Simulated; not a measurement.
Starting structure of a cell relaxation (symmetry kept):

```
CELL_PARAMETERS angstrom
4.20600 0.00000 0.00000
0.00000 4.20600 0.00000
0.00000 0.00000 7.07700
ATOMIC_POSITIONS crystal
Na 0.00000 0.50000 0.64000
Na 0.50000 0.00000 0.36000
Mn 0.00000 0.00000 0.00000
Mn 0.50000 0.50000 0.00000
As 0.00000 0.50000 0.21300
As 0.50000 0.00000 0.78700
```

Level of theory: DFT r2SCAN, scalar-relativistic, plane waves, PAW.

Cutoff 500 eV; k points 8×8×6 on the computed 6-atom cell (Γ-centred); Gaussian smearing, width 0.10 eV; collinear spin from starting moments 0 0 4.5 4.5 0 0 μB.

Q: What does it relax to?

A: The volume increases by 0.72 Å³/atom to 21.59 Å³/atom, and the energy falls by 4.9 meV/atom. The cell ends with a moment of 9.45 μB (only this magnetic start was tried). Final structure:
```xyz
6
Lattice="4.2732 0.0000 0.0000 0.0000 4.2732 0.0000 0.0000 0.0000 7.0943" Properties=species:S:1:pos:R:3 pbc="T T T"
Na    0.0000    2.1366    4.5515
Na    2.1366    0.0000    2.5429
Mn    0.0000    0.0000    0.0000
Mn    2.1366    2.1366    0.0000
As    0.0000    2.1366    1.5291
As    2.1366    0.0000    5.5652
```

Course of the relaxation (steps run on the plane waves of an earlier cell, and the basis is chosen afresh near the end, so energy and pressure can step there; trial steps that raised the energy were taken back; energies are free energies):

```json
{"step": "1", "E − E_final (meV/atom)": "4.9", "largest force component (eV/Å)": "0.237", "P (GPa)": "1.50", "V (Å³/atom)": "20.87"}
{"step": "2", "E − E_final (meV/atom)": "0.7", "largest force component (eV/Å)": "0.074", "P (GPa)": "0.59", "V (Å³/atom)": "21.32"}
{"step": "3", "E − E_final (meV/atom)": "0.3", "largest force component (eV/Å)": "0.013", "P (GPa)": "-0.10", "V (Å³/atom)": "21.64"}
{"step": "4", "E − E_final (meV/atom)": "0.2", "largest force component (eV/Å)": "0.001", "P (GPa)": "0.00", "V (Å³/atom)": "21.59"}
{"step": "5", "E − E_final (meV/atom)": "0.0", "largest force component (eV/Å)": "0.001", "P (GPa)": "0.01", "V (Å³/atom)": "21.59"}
```

The state reached may not be the lowest one. The program reads another magnetic order as possibly lower. Only parallel moments were tried here.

Cost: 1 run of about 13 core-minutes, on Arm Neoverse V1 (shared hosts).